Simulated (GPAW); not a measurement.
# TePb (Pm-3m) in GPAW: a series of runs

The runs below take TePb through equation of state, band structure, with r2SCAN+D4, r2SCAN, r4SCAN.

Program: GPAW 26.7.0. These are calculated values, not measurements. Logs are shortened: lines on timing, memory, paths and dates and some standing lists are left out, and cuts for length are marked. The log counts tension as positive stress, the text compression.

## Step 1: Starting point

The structure is cubic, space group Pm-3m (No. 221). Conventional cell: a = 4.002 Å, b = 4.002 Å, c = 4.002 Å, α = 90.00°, β = 90.00°, γ = 90.00°. Pb (site symmetry m-3m) is surrounded by 8 Te at 3.47 Å. Around Te (site symmetry m-3m) lie 8 Pb at 3.47 Å.

Measurements of this composition are mostly on another form, of space group No. 225.

## Step 2: Equation of state, r2SCAN+D4

The input, run.py:

```python
from ase.calculators.mixing import SumCalculator
from ase.eos import EquationOfState
from ase.io import Trajectory, read
from ase.units import GPa
from dftd4.ase import DFTD4
from gpaw import GPAW, PW

atoms = read('POSCAR')

traj = Trajectory('eos.traj', 'w')
volumes, energies = [], []
for x in [0.94, 0.96, 0.98, 1.0, 1.02, 1.04, 1.06]:
    a = atoms.copy()
    a.set_cell(atoms.cell * x**(1 / 3), scale_atoms=True)
    calc = GPAW(mode=PW(600),
                xc='MGGA_X_R2SCAN+MGGA_C_R2SCAN',
                kpts={'size': (6, 6, 6), 'gamma': True},
                occupations={'name': 'fermi-dirac', 'width': 0.05},
                nbands=19,
                convergence={'density': 1e-05, 'energy': 1e-05},
                maxiter=150,
                txt=f'eos-{x:.2f}.txt')
    a.calc = SumCalculator([calc, DFTD4(method='r2scan')])
    energies.append(a.get_potential_energy())
    volumes.append(a.get_volume())
    p = -a.get_stress()[:3].mean() / GPa
    calc.write(f'eos-{x:.2f}.gpw')
    traj.write(a)
    print(f'{x:.2f} {volumes[-1]:10.4f} A^3 {energies[-1]:14.6f} eV {p:9.3f} GPa', flush=True)

v0, e0, B = EquationOfState(volumes, energies, eos='birchmurnaghan').fit()
print(f'V0 = {v0:.4f} A^3, E0 = {e0:.6f} eV, B0 = {B / GPa:.2f} GPa')
```

The input, POSCAR:

```
TePb
1.0
    4.0022870000      0.0000000000      0.0000000000
    0.0000000000      4.0022870000      0.0000000000
    0.0000000000      0.0000000000      4.0022870000
Pb Te
1 1
Direct
    0.0000000000      0.0000000000      0.0000000000
    0.5000000000      0.5000000000      0.5000000000
```

Potentials or basis: GPAW PAW data sets (gpaw-data 1.2.1), pw.

Command:

```console
$ OMP_NUM_THREADS=1 python run.py
```

The log of the run:

```text
__  _  _
 | _ |_)|_||  |
 |__||  | ||/\| - 26.7.0

Input parameters:
  mode=PW(ecut=600.0),
  convergence={'density': 1e-05, 'energy': 1e-05},
  kpts=MonkhorstPack(size=(6, 6, 6), gamma=True),
  maxiter=150,
  nbands=19,
  occupations=Occupations(name='fermi-dirac', width=0.05),
  xc=XC(name='MGGA_X_R2SCAN+MGGA_C_R2SCAN')

Diagonalizing LCAO Hamiltonian
Converting LCAO to pw mode
   .---------.
  /|         |
 * |         |
 | |   Te    |
 | |         |
 | .---------.
 |/         /
 Pb--------*

Atoms  # Å, Bohr magnetons
|   | symbol |        x |        y |        z |    initial magnetic moments |
|---|--------|----------|----------|----------|-----------------------------|
| 0 |     Pb | 0.000000 | 0.000000 | 0.000000 | ( 0.0000,  0.0000,  0.0000) |
| 1 |     Te | 1.960292 | 1.960292 | 1.960292 | ( 0.0000,  0.0000,  0.0000) |

Unit cell  # Å
| periodic |        x |        y |        z |  lengths |    angles |
|----------|----------|----------|----------|----------|-----------|
|      yes | 3.920585 | 0.000000 | 0.000000 | 3.920585 | 90.000000 |
|      yes | 0.000000 | 3.920585 | 0.000000 | 3.920585 | 90.000000 |
|      yes | 0.000000 | 0.000000 | 3.920585 | 3.920585 | 90.000000 |

Number of symmetries: 48
Symmetry operations  # r_c * U_cc + t_c -> r_c
|    | kind |            matrix            |
|----|------|------------------------------|
|  0 |  E   |  1, 0, 0,  0, 1, 0,  0, 0, 1 |
|  1 |  σ   |  1, 0, 0,  0, 1, 0,  0, 0,-1 |
|  2 |  σ   |  1, 0, 0,  0, 0, 1,  0, 1, 0 |
|  3 |  C4  |  1, 0, 0,  0, 0, 1,  0,-1, 0 |
|  4 |  C4  |  1, 0, 0,  0, 0,-1,  0, 1, 0 |
|  5 |  σ   |  1, 0, 0,  0, 0,-1,  0,-1, 0 |
|  6 |  σ   |  1, 0, 0,  0,-1, 0,  0, 0, 1 |
|  7 |  C2  |  1, 0, 0,  0,-1, 0,  0, 0,-1 |
|  8 |  σ   |  0, 1, 0,  1, 0, 0,  0, 0, 1 |
|  9 |  C2  |  0, 1, 0,  1, 0, 0,  0, 0,-1 |
| 10 |  C3  |  0, 1, 0,  0, 0, 1,  1, 0, 0 |
| 11 |  S6  |  0, 1, 0,  0, 0, 1, -1, 0, 0 |
| 12 |  S6  |  0, 1, 0,  0, 0,-1,  1, 0, 0 |
| 13 |  C3  |  0, 1, 0,  0, 0,-1, -1, 0, 0 |
| 14 |  C4  |  0, 1, 0, -1, 0, 0,  0, 0, 1 |
| 15 |  S4  |  0, 1, 0, -1, 0, 0,  0, 0,-1 |
| 16 |  C3  |  0, 0, 1,  1, 0, 0,  0, 1, 0 |
| 17 |  S6  |  0, 0, 1,  1, 0, 0,  0,-1, 0 |
| 18 |  σ   |  0, 0, 1,  0, 1, 0,  1, 0, 0 |
| 19 |  C4  |  0, 0, 1,  0, 1, 0, -1, 0, 0 |
| 20 |  C2  |  0, 0, 1,  0,-1, 0,  1, 0, 0 |
| 21 |  S4  |  0, 0, 1,  0,-1, 0, -1, 0, 0 |
| 22 |  S6  |  0, 0, 1, -1, 0, 0,  0, 1, 0 |
| 23 |  C3  |  0, 0, 1, -1, 0, 0,  0,-1, 0 |
| 24 |  S6  |  0, 0,-1,  1, 0, 0,  0, 1, 0 |
| 25 |  C3  |  0, 0,-1,  1, 0, 0,  0,-1, 0 |
| 26 |  C4  |  0, 0,-1,  0, 1, 0,  1, 0, 0 |
| 27 |  σ   |  0, 0,-1,  0, 1, 0, -1, 0, 0 |
| 28 |  S4  |  0, 0,-1,  0,-1, 0,  1, 0, 0 |
| 29 |  C2  |  0, 0,-1,  0,-1, 0, -1, 0, 0 |
| 30 |  C3  |  0, 0,-1, -1, 0, 0,  0, 1, 0 |
| 31 |  S6  |  0, 0,-1, -1, 0, 0,  0,-1, 0 |
| 32 |  C4  |  0,-1, 0,  1, 0, 0,  0, 0, 1 |
| 33 |  S4  |  0,-1, 0,  1, 0, 0,  0, 0,-1 |
| 34 |  S6  |  0,-1, 0,  0, 0, 1,  1, 0, 0 |
| 35 |  C3  |  0,-1, 0,  0, 0, 1, -1, 0, 0 |
| 36 |  C3  |  0,-1, 0,  0, 0,-1,  1, 0, 0 |
| 37 |  S6  |  0,-1, 0,  0, 0,-1, -1, 0, 0 |
| 38 |  σ   |  0,-1, 0, -1, 0, 0,  0, 0, 1 |
| 39 |  C2  |  0,-1, 0, -1, 0, 0,  0, 0,-1 |
| 40 |  σ   | -1, 0, 0,  0, 1, 0,  0, 0, 1 |
| 41 |  C2  | -1, 0, 0,  0, 1, 0,  0, 0,-1 |
| 42 |  C2  | -1, 0, 0,  0, 0, 1,  0, 1, 0 |
| 43 |  S4  | -1, 0, 0,  0, 0, 1,  0,-1, 0 |
| 44 |  S4  | -1, 0, 0,  0, 0,-1,  0, 1, 0 |
| 45 |  C2  | -1, 0, 0,  0, 0,-1,  0,-1, 0 |
| 46 |  C2  | -1, 0, 0,  0,-1, 0,  0, 0, 1 |
| 47 |  i   | -1, 0, 0,  0,-1, 0,  0, 0,-1 |

BZ-sampling:
  Number of BZ points: 216
  Number of IBZ points: 20

  Monkhorst-Pack size: [6, 6, 6]
  Monkhorst-Pack shift: [0.08333333333333333, 0.08333333333333333, 0.08333333333333333]

K-points  # in reciprocal-cell coordinates
|     |                                coordinates |     weight |
|-----|--------------------------------------------|------------|
|   0 | (  0.00000000,   0.00000000,   0.00000000) | 0.00462963 |
|   1 | (  0.16666667,   0.00000000,   0.00000000) | 0.02777778 |
|   2 | (  0.16666667,   0.16666667,   0.00000000) | 0.05555556 |
|   3 | (  0.16666667,   0.16666667,   0.16666667) | 0.03703704 |
|   4 | (  0.33333333,   0.00000000,   0.00000000) | 0.02777778 |
|   5 | (  0.33333333,   0.16666667,   0.00000000) | 0.11111111 |
|   6 | (  0.33333333,   0.16666667,   0.16666667) | 0.11111111 |
|   7 | (  0.33333333,   0.33333333,   0.00000000) | 0.05555556 |
|   8 | (  0.33333333,   0.33333333,   0.16666667) | 0.11111111 |
|   9 | (  0.33333333,   0.33333333,   0.33333333) | 0.03703704 |
| ... |                                            |            |
|  19 | (  0.50000000,   0.50000000,   0.50000000) | 0.00462963 |

Plane wave coefficients: 2040
Cutoff: 600.0 eV

Spin-components: 1 (collinear spins)
Bands:           19
Projectors:      11
Spin-degeneracy: 2
Datatype:        complex128

Parallelization:
  kpt:    1
  domain: 1
  band:   1

Density:
  Valence electrons: 20.0
  Components: 1
  Grid points: [24 24 24]
  Charge: 0.0  # |e|

Potential:
  Grid points: [24 24 24]

species:
  Pb:
    name:    Lead
    Z:       82.0
    valence: 14
    core:    68
    charge:  0.0  # [|e|]
    compensation charges:
      type: gauss
      rc: 0.38  # [Å]
      lmax: 2
    cutoffs:
      filter: 2.36  # [Å]
      core: 2.43  # [Å]
    projectors
    | kind |    occ | energy [eV] | rcut [Å] |
    |------|--------|-------------|----------|
    |   6s |  2.000 |     -11.969 |    1.259 |
    |   6p |  2.000 |      -3.506 |    1.275 |
    |   5d | 10.000 |     -21.211 |    1.217 |
    |    s |        |      15.243 |    1.259 |
    |    p |        |      23.705 |    1.275 |
    |    d |        |       6.001 |    1.217 |

    Using partial waves for Pb as LCAO basis

  Te:
    name:    Tellurium
    Z:       52.0
    valence: 6
    core:    46
    charge:  0.0  # [|e|]
    compensation charges:
      type: gauss
      rc: 0.36  # [Å]
      lmax: 2
    cutoffs:
      filter: 2.09  # [Å]
      core: 3.17  # [Å]
    projectors
    | kind |    occ | energy [eV] | rcut [Å] |
    |------|--------|-------------|----------|
    |   5s |  2.000 |     -15.089 |    1.180 |
    |   5p |  4.000 |      -5.955 |    1.196 |
    |    s |        |      12.123 |    1.180 |
    |    p |        |      21.256 |    1.196 |
    |    d |        |       0.000 |    1.238 |

    Using partial waves for Te as LCAO basis

Reference energy: -752065.146798  # eV

eigensolver:
  PPCG
  Converge bands: occupied
  niter=2

density mixing:
  MSR1-Mixer
  Pratt-step length: 0.05
  Maximum mixing coefficient: 0.75
  Old densities: 10
  SVD Regularization: 0.005
  Good broyden scale: 1.0
  Trust region scale: 1.0
  Backstep threshold: 4.0
  History deletion threshold: 6.0
  Fourier metric: weight=20.0, sigma=0.015

occupation numbers:
  Fermi-Dirac:
    width: 0.0500  # eV

poisson solver:
  ecut: 4800.0  # eV

xc functional:
  name: MGGA_X_R2SCAN+MGGA_C_R2SCAN with 2 nearest neighbor stencil

convergence criteria:
- Maximum integral of absolute [dens]ity change: 1e-05 electrons / valence electron
- Maximum [total energy] change in last 3 cyles: 1e-05 eV / valence electron
- Maximum integral of absolute [eigenst]ate change: 4e-08 eV^2 / valence electron
maximum number of iterations: 150

SCF iterations
|iter     | |      energy | eigst |  dens |
|---------|-|-------------|-------|-------|
|iter:   1| |  -42.822931 | -0.11 |       |
|iter:   2| |  -39.498632 | -0.99 | -1.41 |
|iter:   3| |-18977.714301 | +3.51 | -1.33 |
|iter:   4| |  -21.350648 | +1.40 | +1.03 |
|iter:   5| |  -39.150375 | +0.77 | -0.46 |
|iter:   6| |  -39.408656 | -1.00 | -1.48 |
|iter:   7| |  -39.413729 | -2.75 | -2.08 |
|iter:   8| |  -39.416535 | -3.72 | -2.37 |
|iter:   9| |  -39.416367 | -5.07 | -2.49 |
|iter:  10| |  -39.416424c| -4.73 | -2.56 |
|iter:  11| |  -39.416381c| -4.81 | -2.70 |
|iter:  12| |  -39.416380c| -4.76 | -2.98 |
|iter:  13| |  -39.416382c| -6.37 | -3.75 |
|iter:  14| |  -39.416381c| -7.41c| -4.51 |
|iter:  15| |  -39.416382c| -7.93c| -4.56 |
|iter:  16| |  -39.416381c| -8.48c| -5.42c|

Converged in 16 steps
Energy contributions relative to reference atoms: (reference = -752065.146798)

Energy contributions:
  Kinetic:          22.495345
  Coulomb:         -21.605598
  Zero:             -0.088238
  External:          0.000000
  Xc:              -40.214678
  Entropy:          -0.006423
  Spinorbit:         0.000000
  ----------------------------
  Free energy:     -39.419593
  Extrapolated:    -39.416381

dipole moment: (-16.529338, -16.529338, -16.529338)  # |e|*Ang

Fermi level: 7.018
Eigenvalues  # (at kpt = [0.000, 0.000, 0.000])
| band index |      eig [eV] | occ [0-2] |
|------------|---------------|-----------|
|          0 |       -10.766 |     2.000 |
|        ... |               |           |
|          2 |       -10.670 |     2.000 |
|          3 |       -10.670 |     2.000 |
|          4 |       -10.670 |     2.000 |
|          5 |        -5.995 |     2.000 |
|          6 |         0.429 |     2.000 |
|          7 |         5.195 |     2.000 |
[... 9 lines left out ...]
|         17 |        18.989 |     0.000 |
|         18 |        18.989 |     0.000 |

No gap
No difference between direct/indirect transitions

Stress tensor  # eV/Ang^3
|         x |         y |         z |
|-----------|-----------|-----------|
| -0.012073 |  0.000000 |  0.000000 |
|  0.000000 | -0.012073 |  0.000000 |
|  0.000000 |  0.000000 | -0.012073 |

# Writing to eos-0.94.gpw (mode='')
```

Wall time 8.4 min (1 thread of Arm Neoverse V1, shared host); peak memory 1.1 GiB.

What came out:

```
Equilibrium volume : 31.47 Å³/atom (rough: see the caveat)
Bulk modulus       : 31 GPa (rough)
```

Energy against volume, from the lowest point:
```
volume (Å³/atom)  energy (meV/atom)
          30.132               3.16
          30.773               0.46
          31.414               1.01
          32.055               0.00
          32.696               5.08
          33.337              15.63
          33.978              28.48
```

Caveat: the energies scatter about the fit; the fit is doubtful: noisy points or a state that changes with volume; the PAW data sets were made with another functional, which shifts forces and pressure a little. Spin-orbit coupling is left out, which matters for the levels of Pb, Te.

(Part 1 of 2 ends here.)
